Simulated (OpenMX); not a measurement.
Set up this calculation in OpenMX 3.8.5, as the native input.

```yaml
Task: band structure
Functional: LDA
Potentials_or_basis: OpenMX 2013 LDA set, Cu6.0H-s3p2d2, O6.0-s2p2d1, grid cutoff 500 Ry
k_mesh: 7 × 7 × 5
Occupations: fermi-dirac, width 0.05 eV
Spin: no spin polarisation
Mixing_scheme: rmm-diisk
SCF_threshold: 1e-08 Ha
Solver: band
Max_SCF_cycles: 100
```

Crystal: CuO (Tenorite).

```
Cu O
1.0
     2.34185   -1.71130    0.00000
     2.34185    1.71130    0.00000
    -0.85003    0.00000    5.05787
Cu O
2 2
Cartesian
  0.7459 -0.8557 2.5289
  1.1709 0.8557 0.0000
  1.7043 0.2793 3.7934
  2.1293 -0.2793 1.2645
```

These files were run (other wordings do the same):

CuO.dat

```
System.CurrrentDirectory             ./
System.Name                          CuO
DATA.PATH                            ./DFT_DATA13
level.of.stdout                      1
level.of.fileout                     0
Species.Number                       2
<Definition.of.Atomic.Species
  Cu  Cu6.0H-s3p2d2          Cu_CA13H
  O   O6.0-s2p2d1            O_CA13
Definition.of.Atomic.Species>

Atoms.Number                         4
Atoms.SpeciesAndCoordinates.Unit     FRAC
<Atoms.SpeciesAndCoordinates
    1  Cu    0.5000000000    0.0000000000    0.5000000000   9.500  9.500
    2  Cu    0.0000000000    0.5000000000    0.0000000000   9.500  9.500
    3  O     0.4184000000    0.5816000000    0.7500000000   3.000  3.000
    4  O     0.5816000000    0.4184000000    0.2500000000   3.000  3.000
Atoms.SpeciesAndCoordinates>

Atoms.UnitVectors.Unit               Ang
<Atoms.UnitVectors
     2.3418500000   -1.7113000000    0.0000000000
     2.3418500000    1.7113000000    0.0000000000
    -0.8500274268    0.0000000000    5.0578693947
Atoms.UnitVectors>

scf.XcType                           LDA
scf.SpinPolarization                 off
scf.ElectronicTemperature            580.226
scf.energycutoff                     500.0
scf.maxIter                          100
scf.EigenvalueSolver                 band
scf.Kgrid                            7 7 5
scf.Mixing.Type                      rmm-diisk
scf.Init.Mixing.Weight               0.05
scf.Min.Mixing.Weight                0.001
scf.Max.Mixing.Weight                0.3
scf.Mixing.History                   25
scf.Mixing.StartPulay                8
scf.criterion                        1.0e-8
scf.stress.tensor                    on
MD.Type                              nomd
Band.dispersion                      on
Band.Nkpath                          10
<Band.kpath
   17   0.000000  0.000000  0.000000   -0.500000 -0.500000  0.000000  G Y
    5  -0.500000 -0.500000  0.000000   -0.524785 -0.524785  0.327510  Y F
    4  -0.524785 -0.524785  0.327510   -0.500000 -0.500000  0.500000  F L
    6  -0.500000 -0.500000  0.500000   -0.633508 -0.366492  0.500000  L I
   17  -0.366492  0.366492  0.500000    0.000000  0.000000  0.500000  I1 Z
   16   0.000000  0.000000  0.500000   -0.475215 -0.475215  0.672490  Z F1
    5  -0.500000 -0.500000  0.000000   -0.612732 -0.387268  0.000000  Y X1
   18  -0.387268  0.387268  0.000000    0.000000  0.000000  0.000000  X G
   15   0.000000  0.000000  0.000000   -0.500000  0.000000  0.000000  G N
   16  -0.500000  0.000000  0.500000    0.000000  0.000000  0.000000  M G
Band.kpath>
```

Potentials or basis: OpenMX 2013 LDA set, Cu6.0H-s3p2d2, O6.0-s2p2d1, grid cutoff 500 Ry.

Launch:

```bash
$ openmx CuO.dat -nt 1 > CuO.std
```

Results of the run:

The pressure is -6.5 GPa, the largest force is 0.369 eV/Å and the band gap along the path is none (metal or under the smearing width). The mulliken charges are Cu +0.35; O -0.35 e.

Caveat: Mulliken charges move with the basis; the basis of atomic orbitals isn't converged, which shifts pressures, moduli and gaps; the run has no spin polarisation; semilocal functionals often make such compounds metallic where correlation or magnetic order opens a gap, which also shifts bond lengths.

Wall time 2.6 min on 1 thread of AMD EPYC 9R45 96-Core Processor (Zen 5), on a shared host, peak memory 0.91 GiB.
